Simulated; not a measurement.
Te: pressure and largest V_zz against volume scale

All results are calculated. Periodic Kohn-Sham DFT of a crystal at fixed atoms, scaled to volume_scale times the given cell; pressure positive in compression, energy less spherical unpolarised free atoms, largest_vzz the field gradient of largest size among the nuclei.

The cell before it is scaled or strained (space group C2/m, No. 12):
```
cell vectors (Å)
   4.2341    -2.3712     0.0000
   4.2341     2.3712     0.0000
  -0.1304     0.0000     3.9574
atoms (fractions of the cell vectors)
Te  0.67600  0.67600  0.67500
Te  0.32400  0.32400  0.32500
Te  0.00000  0.00000  0.00000
```

Settings of every row: method all-electron PAW; functional PBE; relativity scalar; k mesh 8x8x8; filling fermi-dirac; smearing width 0.05 eV; nucleus gaussian.

Atom start moment: 0 on all atoms.

Limits: field gradient without spin-orbit coupling on heavy atoms; no gap: field gradients move with the k mesh; no spin-orbit coupling on heavy atoms.

```csv
row,volume scale,V (Å³/atom),pressure (GPa),largest V_zz (1e21 V/m^2)
1,0.94,24.899,15.939,-31.836
2,0.98,25.958,?,?
3,0.99,26.223,10.369,-32.297
4,1,26.488,9.414,-32.384
5,1.01,26.753,8.506,-32.467
6,1.02,27.018,7.641,-32.546
7,1.04,27.547,6.038,-32.7
8,1.06,28.076,4.589,-32.852
```

Question: what pressure and largest V_zz should row 2 give?

Worked fit of pressure. Take u = (V_r/V)^(2/3) − 1 with V_r = 26.753 Å³ an atom, which is twice the finite (Eulerian) strain; such expansions in the strain, on which the Birch-Murnaghan equation of state is built, carry the rest volume and the bulk modulus. The shown rows have u = 0.04904, 0.01343, 0.00666, 0, -0.00655, -0.01931, -0.03167. Least squares give pressure = 8.5051 + 134.198 × u + 341.24 × u² + 272.4 × u³ GPa; a parabola predicts inner rows, each left out in turn, worse (root mean square 0.004 against 0.0013 GPa). The rows lie off it by 0.000, -0.001, 0.000, 0.001, 0.000, -0.001, 0.000. The withheld row has u = 0.02031, so the fit gives 8.5051 + 134.198 × (0.02031) + 341.24 × (0.02031)² + 272.4 × (0.02031)³ = 11.374 GPa.

The calculation gave 11.374 GPa. The fit meets it to the printed digit.

Worked fit of largest V_zz. Take t = volume scale − 1. The shown rows have t = -0.06, -0.01, 0, 0.01, 0.02, 0.04, 0.06. Least squares give largest V_zz = −32.3825 − 8.448 × t + 10.89 × t² 1e21 V/m^2; a straight line predicts inner rows, each left out in turn, worse (root mean square 0.015 against 0.0022 1e21 V/m^2). The rows lie off it by 0.000, 0.000, -0.002, -0.001, 0.001, 0.003, -0.002. The withheld row has t = -0.02, so the fit gives −32.3825 − 8.448 × (-0.02) + 10.89 × (-0.02)² = -32.209 1e21 V/m^2.

The calculation gave -32.204 1e21 V/m^2. The fit lies 0.005 1e21 V/m^2 (0.49 % of the column's range) below it; its largest miss of a shown row is 0.003 1e21 V/m^2.

Cost: 8 timed runs behind this (inputs of 3 atoms) took 11 to 28 s of wall time each (median 17 s), on one thread of Arm Neoverse V1 or Intel Xeon Platinum 8488C (Sapphire Rapids). Launch command: `dft run input.yaml --threads 1 --pin off --max-ram 4096MiB --backend cpu --events-out ev --progress --plain --runs-dir out`. The hosts were shared with other jobs. The program was a development build.
